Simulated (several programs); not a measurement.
**What each method gives for GaS (P6_3/mmc)**

Measured values to be reproduced:
- band gap: 2.5 eV (indirect band gap; a printed reference work on physical and electronic properties of compound semiconductors)

An 8-atom cell of GaS started from a crystallographic database, relaxed with r2SCAN+rVV10 in the unnamed code, was computed with several methods. The symmetry is P6_3/mmc (No. 194, hexagonal); a = 3.580 Å, c = 15.563 Å in the conventional setting, 21.59 Å³ an atom. Ga is surrounded by 3 S at 2.33 Å and 1 Ga at 2.44 Å; S is surrounded by 3 Ga at 2.33 Å. No spin polarisation and no zero-point or thermal motion.

```
Ga S
1.0
     3.57951    0.00000    0.00000
    -1.78975    3.09994    0.00000
     0.00000    0.00000   15.56312
Ga S
4 4
Cartesian
  0.0000 2.0666 2.6721
  1.7898 1.0333 10.4537
  0.0000 2.0666 5.1094
  1.7898 1.0333 12.8910
  0.0000 2.0666 9.3823
  1.7898 1.0333 1.6008
  0.0000 2.0666 13.9623
  1.7898 1.0333 6.1808
```

Gaps and times are for a single point on this cell; volume and bulk modulus come from each method's own relaxation or energy curve at fixed shape, which is too stiff where a cell has free coordinates or axes. Times are rough, from shared hosts (AMD EPYC 7R13 Processor; Arm Neoverse V1; Arm Neoverse V2), and each method has its own mesh and cell size. A double dagger marks a value from a curve with shape and coordinates held. A star marks a curve whose lowest point is an end point. PM6 (MOPAC), PM7 (MOPAC), GFN1-xTB (tblite), GFN2-xTB (tblite) treat a cluster of cells at its zone centre, which samples few k points: where these miss a band edge, the gap comes out too large for that reason alone. Gaps from k meshes are read at a limited set of points (mesh, symmetry points, PBE's band edges), so each method's own least gap may be somewhat smaller. xTB and the PM methods were fitted mostly to molecules, and can miss a solid's gap by electronvolts. Minimal bases can be far off for gaps. Times of the plane-wave ladder aren't listed, since it ran on unlike processors and cards. Curves at held shape can't give the bulk modulus of a layered or molecular crystal, so none is listed. GLLB-SC's gap includes the derivative discontinuity. d marks a direct gap, i an indirect one (no mark: not told apart), a dash a value that wasn't computed or didn't pass its checks.

```tsv
method	kind	gap (eV)	own volume (Å³/atom)	bulk modulus (GPa)	atoms computed	processor time
PBE-D3(BJ)	semilocal	–	21.56	–	8	–
r2SCAN+rVV10	semilocal	–	21.59	–	8	–
PBE-D4	semilocal	–	21.23	–	8	–
light PBE (260 eV and a coarse mesh)	light plane-wave	1.62 i	–	–	8	2.4 s
GFN1-xTB (tblite)	tight binding	0.98	23.73*‡	–	cluster	–
GFN2-xTB (tblite)	tight binding	2.70	–	–	cluster	–
PM7 (MOPAC)	semi-empirical	6.60	22.22‡	–	cluster	–
PM6 (MOPAC)	semi-empirical	4.49	–	–	cluster	–
PBE	semilocal	1.62 i	–	–	8	–
PBE/SZV (CP2K)	small basis	1.40 d	–	–	8	–
LDA	semilocal	1.48 i	–	–	8	–
r2SCAN	semilocal	1.91 i	–	–	8	–
PBE/DZVP (CP2K)	small basis	1.61 i	22.65‡	–	8	–
GLLB-SC (GPAW)	model potential	2.70	–	–	8	–
PBE+SOC	semilocal	1.62 i	–	–	8	–
LC-ωPBE	hybrid	6.89 i	–	–	8	–
HSE06	hybrid	2.33 i	–	–	8	–
PBE0	hybrid	3.02 i	–	–	8	–
DDH-PBE0	hybrid	2.50 i	–	–	8	–
```

Against HSE06 (2.33 eV) and with closed or daggered gaps left aside, the nearest gap at the points sampled is that of DDH-PBE0 (+0.17 eV) and the farthest that of LC-ωPBE (+4.56 eV). HSE06 is only a yardstick of convenience, and nearness to it can be luck.

Comparison with experiment:
- Band gap, measured 2.5 eV: light PBE (260 eV and a coarse mesh) -0.88 eV, GFN1-xTB (tblite) -1.52 eV, GFN2-xTB (tblite) +0.20 eV, PM7 (MOPAC) +4.10 eV, PM6 (MOPAC) +1.99 eV, PBE -0.88 eV, PBE/SZV (CP2K) -1.10 eV, LDA -1.02 eV, r2SCAN -0.59 eV, PBE/DZVP (CP2K) -0.89 eV, GLLB-SC (GPAW) +0.20 eV, PBE+SOC -0.88 eV, LC-ωPBE +4.39 eV, HSE06 -0.17 eV, PBE0 +0.52 eV, DDH-PBE0 0.00 eV.
The calculations are for a static lattice; samples hold vibrations, temperature and, in optical gaps, excitons. A measured value is shown where most reports agree with it, and only for the quantities listed.

Only the rows marked +SOC include spin-orbit coupling.
